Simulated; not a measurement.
**Mn3AlC: energy against volume**

Aim, for Mn3AlC: follow energy and moments against volume.

Program: an electronic-structure code. Level of theory: DFT PBE, scalar-relativistic, plane waves, PAW. These are calculated values, not measurements.

## 1. The structure to begin with

Symmetry: Pm-3m, No. 221, cubic system. The conventional cell has a = 3.961 Å, b = 3.961 Å, c = 3.961 Å, α = 90.00°, β = 90.00°, γ = 90.00°. Around Mn (site symmetry 4/mmm) lie 2 C at 1.98 Å. Al (site symmetry m-3m) is surrounded by 12 Mn at 2.80 Å. C (site symmetry m-3m) has 6 Mn at 1.98 Å in its first shell of neighbours.

Coordinates:

```
CELL_PARAMETERS angstrom
3.96075 0.00000 0.00000
0.00000 3.96075 0.00000
0.00000 0.00000 3.96075
ATOMIC_POSITIONS crystal
Mn 0.00000 0.50000 0.50000
Mn 0.50000 0.50000 0.00000
Mn 0.50000 0.00000 0.50000
Al 0.00000 0.00000 0.00000
C 0.50000 0.50000 0.50000
```

Source of the structure: the Materials Project (structure only). It is taken as it stands there.

## 2. The base run, which the others are set against

File input.yaml:

```yaml
crystal:
  lattice:
    - [3.96074753, 0.0, 0.0]
    - [0.0, 3.96074753, 0.0]
    - [0.0, 0.0, 3.96074753]
  atoms:
    - { symbol: Mn, position: [0.0, 0.5, 0.5], spin: 2.07 }
    - { symbol: Mn, position: [0.5, 0.5, 0.0], spin: 2.07 }
    - { symbol: Mn, position: [0.5, 0.0, 0.5], spin: 2.07 }
    - { symbol: Al, position: [0.0, 0.0, 0.0], spin: -0.16 }
    - { symbol: C, position: [0.5, 0.5, 0.5], spin: -0.2 }
basis:
  ecutwfc: 420
kpoints:
  mp_grid: { grid: [10, 10, 10] }
hamiltonian:
  xc: pbe
scf:
  occupations: { method: gaussian, width: 0.1 }
output:
  forces: true
  stress: true
  eigenvalues: true
  populations: true
  write_density: true
  write_potential: true
  elf: true
  volumetric_format: npy
magnetization:
  spin_polarized: true
```

Its results, from an earlier run: -2497.0989 eV/atom at zero smearing, pressure -15.07 GPa, largest force 0.000 eV/Å, no gap on the mesh, site moments Mn +1.91 (×3), Al -0.15, C -0.19 μB, in 15 SCF cycles and 18 s.

## 3. V/V0 = 0.8, start: ferromagnetic

File input.yaml:

```yaml
crystal:
  lattice:
    - [3.6768323016, 0.0, 0.0]
    - [0.0, 3.6768323016, 0.0]
    - [0.0, 0.0, 3.6768323016]
  atoms:
    - { symbol: Mn, position: [0.0, 0.5, 0.5], spin: 4.0 }
    - { symbol: Mn, position: [0.5, 0.5, 0.0], spin: 4.0 }
    - { symbol: Mn, position: [0.5, 0.0, 0.5], spin: 4.0 }
    - { symbol: Al, position: [0.0, 0.0, 0.0] }
    - { symbol: C, position: [0.5, 0.5, 0.5] }
basis:
  ecutwfc: 420
kpoints:
  mp_grid: { grid: [10, 10, 10] }
hamiltonian:
  xc: pbe
scf:
  occupations: { method: gaussian, width: 0.1 }
  lower_state_search: "off"
output:
  forces: true
  stress: true
  eigenvalues: true
  populations: true
magnetization:
  spin_polarized: true
```

On the command line:

```
$ dft run input.yaml --threads 1 --pin off --max-ram 2560MiB --backend cpu --events-out ev --progress --plain --runs-dir out
```

The log of the run:

```text
Warning: RAYON_NUM_THREADS=1 ignored (pool sized by the plan → 1); use --threads N
Engine: dft, x86_64-unknown-linux-gnu
Pseudopotentials: kind: paw
Pseudopotential: Mn, paw, valence charge 15, recommended cutoff 420 eV (normal), Mn.paw
Pseudopotential: Al, paw, valence charge 3, recommended cutoff 420 eV (normal), Al.paw
Pseudopotential: C, paw, valence charge 4, recommended cutoff 420 eV (normal), C.paw
Functional definition: PBE
  parameter kappa = 0.804
  parameter beta = 0.06672455060314922
  exchange = pbe_x(kappa = kappa, mu = beta*pi^2/3)
  correlation = pbe_c(beta = beta)
Crystal: 5 atoms, lattice volume = 49.707 Å³
Basis set: ecut = 420 eV, 949 PW (Γ), exchange–correlation on 50×50×50 points (8 copies of the dense FFT grid, shifted against one another)
Bands: 39, of which v1, the nominal top of the filled ones, is band 26 counted from 1 (25 counted from 0)
Symmetry: 48 space group operations
Space group: Pm-3m (ITA 221), of the structure as read, at distance tolerance 3.7e-5 Å
Magnetic group: BNS 221.92 (UNI 1594), of the structure as read, at distance tolerance 3.7e-5 Å
k-points: 56 of 1000
Non-local potential: Mn, projectors of the file, l = 0: 3, l = 1: 2, l = 2: 3, l = 3: 1
Non-local potential: Al, projectors of the file, l = 0: 2, l = 1: 2, l = 2: 1
Non-local potential: C, projectors of the file, l = 0: 2, l = 1: 2, l = 2: 1
PAW form: soft (Blöchl's): semilocal exchange-correlation on the pseudo side does not see the compensation charge
PAW one-centre angular grid: Mn, 590 points (default); XC on 64 Gauss nodes
PAW one-centre angular grid: Al, 110 points (default); XC on 64 Gauss nodes
PAW one-centre angular grid: C, 110 points (default); XC on 64 Gauss nodes
Initial density: superposition of atomic densities (chi_scale 0.1, normalization cell, long waves kept (reshape's long-wave potential 0.00 eV rms))
Starting moments: Σ|m| = 12 μB on 3 of 5 sites
Initial wavefunctions: pseudopotential atomic-orbital guess
Functional: x = pbe(κ = 0.804, μ = 0.2195149727645171), c = pbe(β = 0.06672455060314922)
SCF iter   1: F=—  HF=-12484.519834 eV  |F-HF|=—  |Δ(HF+E_count)|=         —  Δρ=1.07e-1 (↑1.04e-1 ↓1.07e-1)  dr2=4.90e0  dr2_m=4.44e0  M=7.499 μB ∫|m|=8.147 μB  β_m=0.30  ethr=3.10e-3  ⟨swp⟩=6.5  Hψ=16173  notcnv=0  defer=3
preconditioner: auto → Kerker (q_TF=auto, 2.749 Å⁻¹)  [metal: Δε(μ)=0.014 eV  Ē_g=9.577 eV  σ=0.100 eV  W_gap=0.08  n_scr=18 (ndim 8)  ℏωp=27.9 eV  f_vac=0.000  D(μ)=4.75/eV (n_scr^D=56)]
spin=Collinear: Kerker preconditioning applied to the charge; magnetization (m = ρ↑ − ρ↓) channel mixes plain (no charge-response kernel on spin).
SCF iter   2: F=—  HF=-12483.939610 eV  |F-HF|=—  |Δ(HF+E_count)|=   5.80e-1  Δρ=1.07e-1 (↑1.01e-1 ↓1.07e-1)  dr2=2.20e0  dr2_m=4.73e0  M=7.281 μB ∫|m|=8.055 μB  β_m=0.30  ethr=3.10e-3  ⟨swp⟩=2.0  Hψ=6169  notcnv=0  defer=430
Mixer restart at iter 2: flushing history
spin-set hold released at iteration 2 (the charge has settled, or the pull on large starting moments outlasts its swing): the magnetisation degrees of freedom join the quasi-Newton model from the next iteration; the mixer history was flushed
SCF iter   3: F=—  HF=-12484.253605 eV  |F-HF|=—  |Δ(HF+E_count)|=   3.14e-1  Δρ=9.65e-2 (↑9.48e-2 ↓9.65e-2)  dr2=1.01e0  dr2_m=4.07e0  M=6.466 μB ∫|m|=7.335 μB  β_m=0.35  ethr=3.10e-3  ⟨swp⟩=2.0  Hψ=4973  notcnv=0  defer=430
SCF iter   4: F=—  HF=-12485.212828 eV  |F-HF|=—  |Δ(HF+E_count)|=   9.59e-1  Δρ=4.53e-2 (↑4.53e-2 ↓4.20e-2)  dr2=2.08e-1  dr2_m=8.44e-1  M=4.964 μB ∫|m|=5.686 μB  β_m=0.63  ethr=1.95e-3  ⟨swp⟩=2.2  Hψ=6274  notcnv=0  defer=434
SCF iter   5: F=—  HF=-12485.524855 eV  |F-HF|=—  |Δ(HF+E_count)|=   3.12e-1  Δρ=9.74e-3 (↑9.74e-3 ↓9.07e-3)  dr2=3.71e-3  dr2_m=3.72e-2  M=3.721 μB ∫|m|=4.195 μB  β_m=0.81  ethr=3.99e-4  ⟨swp⟩=2.7  Hψ=7321  notcnv=0  defer=442
SCF iter   6: F=—  HF=-12485.567782 eV  |F-HF|=—  |Δ(HF+E_count)|=   4.29e-2  Δρ=6.51e-3 (↑6.51e-3 ↓2.17e-3)  dr2=1.80e-2  dr2_m=5.21e-3  M=3.516 μB ∫|m|=3.855 μB  β_m=0.83  ethr=7.14e-6  ⟨swp⟩=2.2  Hψ=9101  notcnv=0  defer=460
SCF iter   7: F=—  HF=-12485.570313 eV  |F-HF|=—  |Δ(HF+E_count)|=   2.53e-3  Δρ=4.06e-3 (↑4.06e-3 ↓2.43e-3)  dr2=1.39e-2  dr2_m=5.54e-4  M=3.445 μB ∫|m|=3.743 μB  β_m=0.73  ethr=7.14e-6  ⟨swp⟩=2.6  Hψ=8311  notcnv=0  defer=462
SCF iter   8: F=—  HF=-12485.568378 eV  |F-HF|=—  |Δ(HF+E_count)|=   1.93e-3  Δρ=1.62e-3 (↑1.62e-3 ↓1.54e-3)  dr2=2.72e-3  dr2_m=1.86e-4  M=3.446 μB ∫|m|=3.751 μB  β_m=0.87  ethr=7.14e-6  ⟨swp⟩=2.0  Hψ=5717  notcnv=0  defer=462
SCF iter   9: F=—  HF=-12485.568077 eV  |F-HF|=—  |Δ(HF+E_count)|=   3.01e-4  Δρ=4.51e-4 (↑4.14e-4 ↓4.51e-4)  dr2=9.75e-5  dr2_m=4.81e-5  M=3.427 μB ∫|m|=3.730 μB  β_m=0.93  ethr=5.23e-6  ⟨swp⟩=2.2  Hψ=5227  notcnv=0  defer=462
SCF iter  10: F=—  HF=-12485.568237 eV  |F-HF|=—  |Δ(HF+E_count)|=   1.60e-4  Δρ=1.34e-4 (↑1.34e-4 ↓7.86e-5)  dr2=1.10e-5  dr2_m=2.72e-6  M=3.413 μB ∫|m|=3.714 μB  β_m=0.97  ethr=1.88e-7  ⟨swp⟩=2.0  Hψ=6394  notcnv=0  defer=462
SCF iter  11: F=—  HF=-12485.568237 eV  |F-HF|=—  |Δ(HF+E_count)|=   6.31e-7  Δρ=2.73e-5 (↑1.62e-5 ↓2.73e-5)  dr2=4.31e-7  dr2_m=4.50e-8  M=3.412 μB ∫|m|=3.713 μB  β_m=0.95  ethr=2.12e-8  ⟨swp⟩=2.2  Hψ=6036  notcnv=0  defer=462
SCF iter  12: F=-12485.568237 eV  HF=-12485.568237 eV  |F-HF|=6.57e-8  |Δ(HF+E_count)|=   5.53e-8  Δρ=9.61e-6 (↑6.69e-6 ↓9.61e-6)  dr2=8.33e-8  dr2_m=3.51e-9  M=3.411 μB ∫|m|=3.712 μB  ethr=1.92e-10  ⟨swp⟩=10.0  Hψ=19466  notcnv=0
SCF 1 converged in 12 iterations: F = -12485.568237 eV  dr2 = 8.33e-8
SCF converged after 12 iterations
Magnetization: 3.4111 μB (27.7056 up, 24.2944 down)
Absolute magnetization: 3.7122 μB (∫|ρ↑−ρ↓|, with the PAW one-centre terms)
Spin contamination: 0.0308 ħ² per cell (⟨S²⟩ above its minimum at these occupations)
Per-site moments (μB) at R_I (Å): [(0.9899827011774734, 0.758346662205), (0.9899827011774728, 0.758346662205), (0.9899827011774731, 0.758346662205), (-0.044184053751411545, 1.0724641346706794), (-0.07386328566142937, 0.758346662205)]
Free energy (F): -12485.568237 eV
Harris-Foulkes:  -12485.568237 eV  (|F-HF|=6.57e-8)
Internal energy: -12485.553533 eV  (E = F + TS)
E sigma→0 (E₀):  -12485.560885 eV
Entropy (-TS):   -0.014704 eV (-2.941 meV/atom)
Fermi energy:    17.352186 eV
--- Per-component energies (eV) ---
  E_band       = -538.290350
  E_kinetic    = 1054.618649
  E_local      = -6189.561541  (includes V_loc(G=0)·N_el)
  E_nonlocal   = 751.635492
  E_hartree    = 2640.575573
  E_xc         = -440.345969
  E_vxc        = -540.639716  (∫ρ·V_xc dr)
  E_paw        = -4460.160678  (= ΣΔE_a)
  E_vpaw       = -895.472554  (= ΣTr[D̂ρ^β])
  E_aug_tail   = -0.000022  (compensation charges beyond the density's cutoff)
  E_ewald      = -5842.315036
  E_smearing   = -0.014704  (= −TS)
  E_closure    = -0.000000  (closes the sum)
  Σ components = -12485.568237   (vs F -12485.568237, Δ=0.00e0)
--- Forces (eV/Å), atoms counted from 1 ---
  atom   1  Mn     0.00000000     0.00000000    -0.00000000
  atom   2  Mn     0.00000000    -0.00000000     0.00000000
  atom   3  Mn    -0.00000000    -0.00000000    -0.00000000
  atom   4  Al    -0.00000000     0.00000000     0.00000000
  atom   5  C      0.00000000     0.00000000     0.00000000
  max |Σ_I F_I| component: 1.35e-28 eV/Å
--- Stress (GPa, compression-positive) ---
       26.252140       0.000000       0.000000
        0.000000      26.252140       0.000000
        0.000000       0.000000      26.252140
  P = ⅓ Tr σ = 26.2521 GPa (262.521 kbar)
--- Band table (eV; the first three rows and the last of 112) ---
  k-point 0 ↑: bands = ["-62.3808", "-62.2869", "-62.2869", "-31.3377", "-31.3377", "-31.3377", "-31.0379", "-31.0379", "-31.0379", "-30.9685", "-30.9685", "-30.9685", "3.2393", "9.0446", "13.6635", "13.6635", "13.6635", "13.8535", "13.8535", "14.3090", "14.3090", "14.3090", "16.3717", "16.3717", "16.3717", "16.8925", "16.8925", "18.3300", "18.4068", "18.4068", "18.4068", "21.1211", "21.1211", "21.1211", "22.6272", "24.5707", "24.5707", "30.7652", "30.7652"]
  k-point 1 ↑: bands = ["-62.3787", "-62.2890", "-62.2869", "-31.3333", "-31.3333", "-31.3300", "-31.0394", "-31.0394", "-31.0384", "-30.9771", "-30.9715", "-30.9715", "3.3252", "9.1194", "13.5120", "13.5738", "13.5738", "13.6989", "13.9437", "14.1688", "14.3038", "14.3038", "16.3258", "16.4104", "16.4104", "16.8947", "16.9045", "18.2650", "18.4070", "18.4680", "18.4680", "21.0712", "21.2611", "21.2611", "22.7775", "24.5492", "24.9261", "29.7411", "29.7411"]
  k-point 2 ↑: bands = ["-62.3729", "-62.2948", "-62.2869", "-31.3211", "-31.3211", "-31.3078", "-31.0441", "-31.0441", "-31.0396", "-31.0019", "-30.9792", "-30.9792", "3.5669", "9.3142", "12.6697", "13.3757", "13.3757", "13.7977", "13.9278", "14.2006", "14.2665", "14.2665", "16.1991", "16.4910", "16.4910", "16.7235", "16.8977", "18.0752", "18.4074", "18.6493", "18.6493", "21.2142", "21.6443", "21.6443", "22.9018", "24.4866", "25.8952", "28.4134", "28.4134"]
  k-point 55 ↓: bands = ["-61.0458", "-61.0458", "-61.0458", "-30.6125", "-30.0627", "-30.0627", "-29.8391", "-29.8391", "-29.8391", "-29.5382", "-29.5382", "-29.5382", "6.8760", "10.0408", "10.0408", "10.0408", "11.7785", "15.3830", "15.3830", "15.3830", "16.2730", "16.2730", "16.2730", "16.5647", "16.5647", "16.5647", "18.5549", "18.5549", "19.1894", "19.1894", "19.1894", "21.7959", "21.7959", "21.7959", "22.1643", "29.1835", "29.1835", "29.1835", "30.9731"]
--- Löwdin populations: 5 sites ---
  site symbol       q [e]    m [muB]
     0     Mn     14.5241     1.2184
     1     Mn     14.5241     1.2184
     2     Mn     14.5241     1.2184
     3     Al      3.4253    -0.1335
     4      C      4.6276    -0.1183
  spilling = 0.007209 (of n_electrons = 52.000000)
```

Wall time 11 s (1 thread of INTEL XEON PLATINUM 8581C at 2.10GHz (Emerald Rapids), shared host); peak memory 0.48 GiB.

Result: -2497.1122 eV/atom at zero smearing, pressure 26.25 GPa and no gap on the mesh. Site moments in spheres: Mn +0.99 (×3), C -0.07 μB; cell moment 3.41 μB.

## 4. V/V0 = 0.86, start: ferromagnetic

input.yaml, as its differences from that of step 3:

```diff
@@ -2,5 +2,5 @@
   lattice:
-    - [3.6768323016, 0.0, 0.0]
-    - [0.0, 3.6768323016, 0.0]
-    - [0.0, 0.0, 3.6768323016]
+    - [3.7665463011, 0.0, 0.0]
+    - [0.0, 3.7665463011, 0.0]
+    - [0.0, 0.0, 3.7665463011]
   atoms:
@@ -25,2 +25,6 @@
   populations: true
+  write_density: true
+  write_potential: true
+  elf: true
+  volumetric_format: npy
 magnetization:
```

On the command line:

```
$ dft run input.yaml --threads 1 --pin off --max-ram 2560MiB --backend cpu --events-out ev --progress --plain --runs-dir out
```

The log of the run, shortened:

```text
[...]
SCF converged after 13 iterations
Magnetization: 3.7351 μB (27.8676 up, 24.1324 down)
Absolute magnetization: 4.1404 μB (∫|ρ↑−ρ↓|, with the PAW one-centre terms)
Spin contamination: 0.0440 ħ² per cell (⟨S²⟩ above its minimum at these occupations)
[...]
        0.000000       5.708199       0.000000
       -0.000000       0.000000       5.708199
  P = ⅓ Tr σ = 5.7082 GPa (57.082 kbar)
--- Band table (eV; the first three rows and the last of 112) ---
[...]
--- Löwdin populations: 5 sites ---
  site symbol       q [e]    m [muB]
     0     Mn     14.4895     1.3517
     1     Mn     14.4895     1.3517
     2     Mn     14.4895     1.3517
     3     Al      3.4724    -0.1751
     4      C      4.6807    -0.1458
  spilling = 0.007279 (of n_electrons = 52.000000)
```

It took 13 s on 1 thread of INTEL XEON PLATINUM 8581C at 2.10GHz (Emerald Rapids), shared host; peak memory 0.49 GiB.

Site by site:

```
atom  moment in the atom's sphere (μB)  Löwdin electrons
 Mn1                              1.11             14.49
 Mn2                              1.11             14.49
 Mn3                              1.11             14.49
 Al4                             -0.06              3.47
  C5                             -0.09              4.68
```

The Löwdin counts miss 0.38 of the 52 electrons, which the atomic orbitals do not span, so they are no charges.

Density in a lattice plane of the grid's cell (edges 3.77 and 3.77 Å, at 0.500 of the third edge), which holds Mn and C.

Values in e/Å³, 12 rows by 12 columns:
```
 0.18  0.19  0.24  0.44  2.20  8.89 14.51  8.89  2.20  0.44  0.24  0.19
 0.24  0.24  0.25  0.33  0.74  2.12  3.29  2.12  0.74  0.33  0.25  0.24
 0.54  0.44  0.33  0.34  0.48  0.76  0.94  0.76  0.48  0.34  0.33  0.44
 3.66  2.20  0.74  0.48  0.66  1.01  1.19  1.01  0.66  0.48  0.74  2.20
15.58  8.89  2.12  0.76  1.01  1.57  1.75  1.57  1.01  0.76  2.12  8.89
25.39 14.51  3.29  0.94  1.19  1.75  1.80  1.75  1.19  0.94  3.29 14.51
15.58  8.89  2.12  0.76  1.01  1.57  1.75  1.57  1.01  0.76  2.12  8.89
 3.66  2.20  0.74  0.48  0.66  1.01  1.19  1.01  0.66  0.48  0.74  2.20
 0.54  0.44  0.33  0.34  0.48  0.76  0.94  0.76  0.48  0.34  0.33  0.44
 0.24  0.24  0.25  0.33  0.74  2.12  3.29  2.12  0.74  0.33  0.25  0.24
 0.18  0.19  0.24  0.44  2.20  8.89 14.51  8.89  2.20  0.44  0.24  0.19
 0.17  0.18  0.24  0.54  3.66 15.58 25.39 15.58  3.66  0.54  0.24  0.18
```
Columns run along the first of these edges and rows up along the second, over one cell in 12 and 12 even steps from the bottom left corner. Atoms in the plane (fractional): Mn at (0.00, 0.50), Mn at (0.50, 0.00), C at (0.50, 0.50).

ELF in the same plane.

Ten even steps from ' ' (0.08) to '@' (0.88):
```
------::::....::==**%%@@@@@@%%**==::....::::----
--------::......::==**##%%##**==::......::------
::::::----::......::==++++++==::......::----::::
......::::--::........::::::........::--::::....
..........::::--::::::------::::::--::::........
--::::......::==++++**********++++==::......::::
++++==::....::++**##############**++::....::==++
%%##**==::..::++##%%##++++++##%%##++::..::==**##
@@@@%%**==..--++####==::..::==####++--..==**%%@@
@@@@%%**==::--++####--..  ..--####++--::==**%%@@
@@@@%%**==..--++####==::..::==####++--..==**%%@@
%%##**==::..::++##%%##++++++##%%##++::..::==**##
++++==::....::++**##############**++::....::==++
--::::......::==++++**********++++==::......::::
..........::::--::::::------::::::--::::........
......::::--::........::::::........::--::::....
::::::----::......::==++++++==::......::----::::
--------::......::==**##%%##**==::......::------
------::::....::==**%%@@@@@@%%**==::....::::----
------::::....::==##%%@@@@@@%%##==::....::::----
```
Columns run along the first of these edges and rows up along the second, over one cell in 24 and 20 even steps from the bottom left corner. Atoms in the plane (fractional): Mn at (0.00, 0.50), Mn at (0.50, 0.00), C at (0.50, 0.50).

Both are smooth fields of the valence electrons: close to the nuclei they are not physical.

Spin density (up less down) in a lattice plane of the grid's cell (edges 3.77 and 3.77 Å, at 0.500 of the third edge), which holds Mn and C.

Values in e/Å³, 12 rows by 12 columns:
```
 0.00  0.00  0.01  0.04  0.17  0.69  1.11  0.69  0.17  0.04  0.01  0.00
 0.01  0.01  0.01  0.02  0.05  0.14  0.25  0.14  0.05  0.02  0.01  0.01
 0.06  0.04  0.02  0.01  0.01  0.03  0.04  0.03  0.01  0.01  0.02  0.04
 0.36  0.17  0.05  0.01 -0.01 -0.02 -0.03 -0.02 -0.01  0.01  0.05  0.17
 1.63  0.69  0.14  0.03 -0.02 -0.06 -0.07 -0.06 -0.02  0.03  0.14  0.69
 2.52  1.11  0.25  0.04 -0.03 -0.07 -0.09 -0.07 -0.03  0.04  0.25  1.11
 1.63  0.69  0.14  0.03 -0.02 -0.06 -0.07 -0.06 -0.02  0.03  0.14  0.69
 0.36  0.17  0.05  0.01 -0.01 -0.02 -0.03 -0.02 -0.01  0.01  0.05  0.17
 0.06  0.04  0.02  0.01  0.01  0.03  0.04  0.03  0.01  0.01  0.02  0.04
 0.01  0.01  0.01  0.02  0.05  0.14  0.25  0.14  0.05  0.02  0.01  0.01
 0.00  0.00  0.01  0.04  0.17  0.69  1.11  0.69  0.17  0.04  0.01  0.00
 0.00  0.00  0.01  0.06  0.36  1.63  2.52  1.63  0.36  0.06  0.01  0.00
```
Columns run along the first of these edges and rows up along the second, over one cell in 12 and 12 even steps from the bottom left corner. Atoms in the plane (fractional): Mn at (0.00, 0.50), Mn at (0.50, 0.00), C at (0.50, 0.50).

Maxima of ELF outside the ion cores: 0.75 in the shell around C, 0.6 Å from C; 0.57 in the shell around Al, 1.0 Å from Al.

Result: -2497.1833 eV/atom at zero smearing, pressure 5.71 GPa and no gap on the mesh. Site moments in spheres: Mn +1.11 (×3), Al -0.06, C -0.09 μB; cell moment 3.74 μB.

(Continued in part 2 of 4.)
